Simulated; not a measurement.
A relaxation computed with an electronic-structure code, from input to last step.

```yaml
crystal:
  lattice:
    - [1.4861015843, 0.8580011497, 5.4441053122]
    - [-1.4861015843, 0.8580011497, 5.4441053122]
    - [0.0, -1.7160022995, 5.4441053122]
  atoms:
    - { symbol: Na, position: [0.5, 0.5, 0.5] }
    - { symbol: Ti, position: [0.0, 0.0, 0.0], spin: 0.38 }
    - { symbol: O, position: [0.2630799563, 0.2630799563, 0.2630799563] }
    - { symbol: O, position: [0.7369200437, 0.7369200437, 0.7369200437] }
basis:
  ecutwfc: 420
kpoints:
  mp_grid: { grid: [12, 12, 12] }
hamiltonian:
  xc: pbe
  dispersion: d3bj
scf:
  occupations: { method: gaussian, width: 0.1 }
output:
  forces: true
  stress: true
  eigenvalues: true
  populations: true
magnetization:
  spin_polarized: true
relax:
  adjacent_minimum: "off"
  f_tol: 0.025
  max_steps: 70
  cell: { stress_tol: 0.12 }
```

```bash
dft run input.yaml --threads 2 --pin off --max-ram 5120MiB --backend cpu --events-out ev --progress --plain --runs-dir out
```

All numbers below come from DFT PBE+D3(BJ), scalar-relativistic, plane waves, PAW.

Of 5 frames 5 are shown, positions in Å and forces in eV/Å; the SCF threshold varies from step to step. Steps run on the plane waves of an earlier cell, with a Pulay correction in the pressure. The basis is chosen afresh for the last frame, the zero of the energies, and can be on the way; energy and pressure step there, also at an unchanged geometry.

```xyz
4
Lattice="1.4861 0.8580 5.4441 -1.4861 0.8580 5.4441 0.0000 -1.7160 5.4441" Properties=species:S:1:pos:R:3:forces:R:3 pbc="T T T" step=1 free_energy_over_end_meV_per_atom=0.49 pressure_GPa=-0.45
Na    0.0000    0.0000    8.1662    0.0000    0.0000    0.0000
Ti    0.0000    0.0000    0.0000    0.0000    0.0000    0.0000
O     0.0000    0.0000    4.2967    0.0000    0.0000   -0.0870
O     0.0000    0.0000   12.0356    0.0000    0.0000    0.0870
4
Lattice="1.4789 0.8539 5.4782 -1.4789 0.8539 5.4782 0.0000 -1.7077 5.4782" Properties=species:S:1:pos:R:3:forces:R:3 pbc="T T T" step=2 free_energy_over_end_meV_per_atom=-0.05 pressure_GPa=-0.21
Na    0.0000    0.0000    8.2172    0.0000    0.0000    0.0000
Ti    0.0000    0.0000    0.0000    0.0000    0.0000    0.0000
O     0.0000    0.0000    4.3185    0.0000    0.0000    0.0170
O     0.0000    0.0000   12.1160    0.0000    0.0000   -0.0170
4
Lattice="1.4802 0.8546 5.4653 -1.4802 0.8546 5.4653 0.0000 -1.7092 5.4653" Properties=species:S:1:pos:R:3:forces:R:3 pbc="T T T" step=3 free_energy_over_end_meV_per_atom=-0.14 pressure_GPa=-0.10
Na    0.0000    0.0000    8.1980    0.0000    0.0000    0.0000
Ti    0.0000    0.0000    0.0000    0.0000    0.0000    0.0000
O     0.0000    0.0000    4.3085    0.0000    0.0000   -0.0020
O     0.0000    0.0000   12.0874    0.0000    0.0000    0.0020
4
Lattice="1.4800 0.8545 5.4630 -1.4800 0.8545 5.4630 0.0000 -1.7089 5.4630" Properties=species:S:1:pos:R:3:forces:R:3 pbc="T T T" step=4 free_energy_over_end_meV_per_atom=-0.17 pressure_GPa=0.01
Na    0.0000    0.0000    8.1945    0.0000    0.0000    0.0000
Ti    0.0000    0.0000    0.0000    0.0000    0.0000    0.0000
O     0.0000    0.0000    4.3062    0.0000    0.0000   -0.0020
O     0.0000    0.0000   12.0827    0.0000    0.0000    0.0020
4
Lattice="1.4800 0.8545 5.4630 -1.4800 0.8545 5.4630 0.0000 -1.7089 5.4630" Properties=species:S:1:pos:R:3:forces:R:3 pbc="T T T" step=5 free_energy_over_end_meV_per_atom=0.00 pressure_GPa=-0.02
Na    0.0000    0.0000    8.1945    0.0000    0.0000    0.0000
Ti    0.0000    0.0000    0.0000    0.0000    0.0000    0.0000
O     0.0000    0.0000    4.3062    0.0000    0.0000   -0.0010
O     0.0000    0.0000   12.0827    0.0000    0.0000    0.0010
```

It took 76 s on 2 threads of Arm Neoverse V1 (shared host), peak memory 0.57 GiB.